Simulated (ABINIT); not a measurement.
Runs of ABINIT 10.8.3 (patched build) on Nb. Symmetry: Im-3m, No. 229, cubic system. The conventional cell has a = 3.328 Å, b = 3.328 Å, c = 3.328 Å, α = 90.00°, β = 90.00°, γ = 90.00°. Nb (site symmetry m-3m) has 8 Nb at 2.88 Å as nearest neighbours. 

```csv
task,level,potentials or basis,k mesh,cutoff (eV),smearing,stop of the response cycle (tolvrs),q points,q points (reduced),fine-grid cutoff,q mesh,gap on the mesh (eV),pressure (GPa)
phonons at a zone-boundary q,LDA,JTH PAW LDA v2.0,12 × 12 × 12,435,cold (ABINIT) 0.2 eV,1e-09,["H"],"[[0.5, -0.5, 0.5]]",870.764 eV,-,none,-12.9
phonon dispersion,LDA,PseudoDojo NC SR LDA v0.4.1 standard,10 × 10 × 10,952,fermi-dirac 0.136 eV,1e-08,-,-,-,2 × 2 × 2,none,-
optical spectrum,PBEsol,PseudoDojo NC SR PBEsol v0.4.1 standard,"14 × 14 × 14, with 2 shifts",1007,methfessel-paxton 0.2 eV,-,-,-,-,-,-,(b)
positron lifetime,PBEsol,JTH PAW PBE v2.0,8 × 8 × 8,435,fermi-dirac 0.1 eV,-,-,-,870.764 eV,-,none,-8.6
single point,LDA,PseudoDojo NC SR LDA v0.4.1 standard,8 × 8 × 8,952,fermi-dirac 0.05 eV,-,-,-,-,-,none,-
single point,LDA,JTH PAW LDA v2.0,8 × 8 × 8,435,fermi-dirac 0.05 eV,-,-,-,870.764 eV,-,none,-12.3
single point,PBEsol,PseudoDojo NC SR PBEsol v0.4.1 standard,8 × 8 × 8,1007,fermi-dirac 0.05 eV,-,-,-,-,-,none,(a)
```

Alike in all rows: no spin polarisation; cell as given.

Problem. Estimate the missing entries.

Solution. (a) -8.5; (b) -8.9.

Caveats: the mesh is coarse for a metal's response (some runs); the intraband (Drude) term is left out (some runs); spectra need much finer meshes, so this one isn't converged (some runs); independent-particle spectra lack excitons (some runs); the PAW basis is incomplete for the positron (some runs); the PAW data sets were made with another functional, which shifts forces and pressure a little (some runs).

A k mesh can miss the band edges, and the runs leave out spin-orbit coupling on Nb.

A gap of «none» marks a metal or a gap under the smearing width.

Runs at the PBE level aren't shown here.

Time and hardware: 7 timed runs behind this took 3 s to 4.5 min of wall time each (median 6.3 s), on 1 to 4 threads or MPI ranks of various AMD EPYC, Arm Neoverse and Intel Xeon processors. For example: LDA single point (2 runs), 3 to 3.5 s each on 1 to 4 threads or MPI ranks; PBEsol single point, 6.3 s on one thread. Launch command of the longest: `abinit run.abi > log 2>&1`. The times give a sense of scale, and aren't a controlled comparison. The hosts were shared with other jobs.
